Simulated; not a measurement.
Crystal: MnSe.

```
Se Mn
1.0
     0.00000    2.91000    2.91000
     2.91000    0.00000    2.91000
     2.91000    2.91000    0.00000
Se Mn
1 1
Direct
  0.75000 0.75000 0.75000
  0.00000 0.00000 0.00000
```

```yaml
Program: an electronic-structure code
Task: single point
Functional: PBEsol
Potentials_or_basis: built-in PAW
Cutoff: "420 eV (not typed: the program's choice for these potentials)"
k_mesh: 8 × 8 × 8
Occupations: fermi-dirac, width 0.05 eV
Spin: collinear spin, ferromagnetic start
Starting_moments: "[0.0, 4.0] μB"
```

On this cell: pressure -0.3 GPa; largest force zero by symmetry; net moment 4.87 μB per cell; site moments Se +0.08; Mn +4.18 μB; band gap on the k mesh none (metal or under the smearing width).

The same run follows on a disturbed copy (atoms moved at random, drawn with an rms of 0.05 Å):

```xyz
2
Lattice="0.0000 2.9100 2.9100 2.9100 0.0000 2.9100 2.9100 2.9100 0.0000" Properties=species:S:1:pos:R:3 pbc="T T T"
Se    4.4156    4.3468    4.3783
Mn    0.0541   -0.0025   -0.0437
```

Task: What does the disturbed cell give?

Result: The energy (extrapolated to zero smearing) moves by +4.6 meV/atom; pressure -0.2 GPa; largest force 0.312 eV/Å; net moment 4.87 μB per cell; site moments Se +0.08; Mn +4.15 μB; band gap on the k mesh none (metal or under the smearing width).

Forces in eV/Å, atoms in the order of the input:
```
Se   0.035  0.086 -0.297
Mn  -0.035 -0.086  0.297
```

Stress tensor (GPa, compression positive):
```
-0.20  1.24 -0.35
 1.24 -0.20 -0.13
-0.35 -0.13 -0.30
```

Caveats: a cell with one magnetic atom can't hold antiferromagnetic order, which such compounds often take; semilocal functionals often make such compounds metallic where correlation or magnetic order opens a gap, which also shifts bond lengths; the PAW data sets come from PBE, with cores solved anew for the run's functional, which leaves a small shift of forces and pressure.

Of two timed runs behind this (PBEsol single point; inputs of 2 atoms), the shorter took 6.6 s of wall time and the longer 56 s, on one thread of Intel Xeon at 2.3 GHz. Launch command: `dft run input.yaml --threads 1 --pin off --max-ram 3584MiB --backend cpu --events-out ev --progress --plain --runs-dir out`. The hosts were shared, so the times are rough. The program was a development build.
